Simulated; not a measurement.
# Co4N (Pm-3m): from the first guess to the electronic structure

What volume does Co4N (Pm-3m) take, and is it a metal or an insulator at this level? The pressure is brought towards zero step by step, and the electronic structure follows.

Computed with an electronic-structure code (DFT PBE, scalar-relativistic, plane waves, PAW, unless a step's input says otherwise).

Spin polarisation is switched off on purpose; where the compound carries moments, volume, stiffness and gap are then not the real material's.

## 1. The system as given

Symmetry: Pm-3m, No. 221, cubic system. Conventional cell: a = 3.710 Å, b = 3.710 Å, c = 3.710 Å, α = 90.00°, β = 90.00°, γ = 90.00°. Co (site symmetry 4/mmm) has 2 N at 1.85 Å as nearest neighbours. Co (site symmetry m-3m) has 12 Co at 2.62 Å as nearest neighbours. N (site symmetry m-3m) is surrounded by 6 Co at 1.85 Å.

Coordinates:

```xyz
5
Lattice="3.7095 0.0000 0.0000 0.0000 3.7095 0.0000 0.0000 0.0000 3.7095" Properties=species:S:1:pos:R:3 pbc="T T T"
Co    1.8548    0.0000    0.0000
Co    0.0000    1.8548    0.0000
Co    0.0000    0.0000    1.8548
Co    1.8548    1.8548    1.8548
N     0.0000    0.0000    0.0000
```

## 2. The first run

input.yaml reads:

```yaml
crystal:
  lattice:
    - [3.7095306533, 0.0, 0.0]
    - [0.0, 3.7095306533, 0.0]
    - [0.0, 0.0, 3.7095306533]
  atoms:
    - { symbol: Co, position: [0.5, 0.0, 0.0] }
    - { symbol: Co, position: [0.0, 0.5, 0.0] }
    - { symbol: Co, position: [0.0, 0.0, 0.5] }
    - { symbol: Co, position: [0.5, 0.5, 0.5] }
    - { symbol: "N", position: [0.0, 0.0, 0.0] }
basis:
  ecutwfc: 420
  ecutrho_ratio: 4
kpoints:
  mp_grid: { grid: [10, 10, 10] }
hamiltonian:
  xc: pbe
scf:
  occupations: { method: gaussian, width: 0.05 }
output:
  forces: true
  stress: true
  eigenvalues: true
```

Run with:

```bash
$ dft run input.yaml --threads 1 --pin off --max-ram 2560MiB --backend cpu --events-out ev --progress --plain --runs-dir out
```

Further steps of the session: A step to a new volume; A step to a new volume; The electronic structure.

Q: Predict the outcome of this session. Wanted: space group; conventional cell; volume; pressure; gap; states at the Fermi level; Bader charges.

The runs gave:

```
                 quantity                                                                      value
              space group                                                            Pm-3m (No. 221)
        conventional cell  a = 3.678 Å, b = 3.678 Å, c = 3.678 Å, α = 90.00°, β = 90.00°, γ = 90.00°
                   volume                                                              9.952 Å³/atom
                 pressure                                                                  -0.01 GPa
                      gap                                                               none (metal)
states at the Fermi level      about 12 (mean within 0.5 eV; 16 at the level itself) per eV per cell
            Bader charges                                                 Co +0.40, +0.01; N -1.22 e
```

From the first run shown, the volume went from 10.21 to 9.95 Å³/atom (-2.5 %) in 3 runs, where the pressure is zero within 0.01 GPa. Bands cross the Fermi level, so it is a metal at this level; the largest share of the states at the Fermi level is Co 3d (96 % of the projected weight). The Bader partition leaves Co most positive, at +0.40 e. Spin polarisation wasn't allowed in this run.

Run times: 4 timed runs behind this (inputs of 5 atoms) took 6.9 to 86 s of wall time each, on one thread of Intel Xeon at 2.7 GHz. The hosts were shared, and the program was a development build.
